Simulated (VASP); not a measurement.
Write the native input for VASP 6.6.1 that does the following.

| Property | Result |
| --- | --- |
| Task | relaxation of cell and atoms |
| Functional | PBE |
| Potentials or basis | VASP PAW PBE potentials, release 64 (Nb_sv, C) |
| Cutoff | 520 eV |
| k mesh | 17 × 17 × 17 |
| Occupations | gaussian, width 0.1 eV |
| Spin | no spin polarisation |
| Further INCAR settings | ALGO = Normal; EDIFF = 1e-07; IBRION = 2; POTIM = 0.3; EDIFFG = -0.005; NSW = 60; ISIF = 3 |

The structure of NbC lies in POSCAR:

```
NbC                                     
1.0
    0.0000000000      2.2414106281      2.2414106281
    2.2414106281     -0.0000000000      2.2414106281
    2.2414106281      2.2414106281      0.0000000000
  Nb              C             
     1     1
Direct
     0.0000000000000000    0.0000000000000000    0.0000000000000000
     0.5000000000000000    0.5000000000000000    0.5000000000000000
```

The input as run:

INCAR

```
PREC = Accurate
ENCUT = 520
EDIFF = 1E-7
ISMEAR = 0
SIGMA = 0.1
LREAL = F
LASPH = T
NELM = 120
ALGO = Normal
ISIF = 3
LWAVE = F
LCHARG = F
GGA = PE
IBRION = 2
NSW = 60
EDIFFG = -0.005
POTIM = 0.3
```

KPOINTS

```
regular mesh
0
Gamma
  17 17 17
```

Potentials or basis: VASP PAW PBE potentials, release 64 (Nb_sv, C).

Launch:

```bash
$ cat potpaw_PBE.64/Nb_sv/POTCAR potpaw_PBE.64/C/POTCAR > POTCAR
$ mpirun -np 1 vasp_std > vasp.out
```

It gave:

| Quantity | Value |
| --- | --- |
| Pressure after relaxing | 0.0 GPa |
| Band gap on the k mesh | none (metal or under the smearing width) |

Caveat: the relaxation stopped at its first step, so nothing moved.

Run time: 24 s on 1 thread of Intel(R) Xeon(R) Platinum 8488C (Sapphire Rapids) (shared host), peak memory 0.17 GiB.
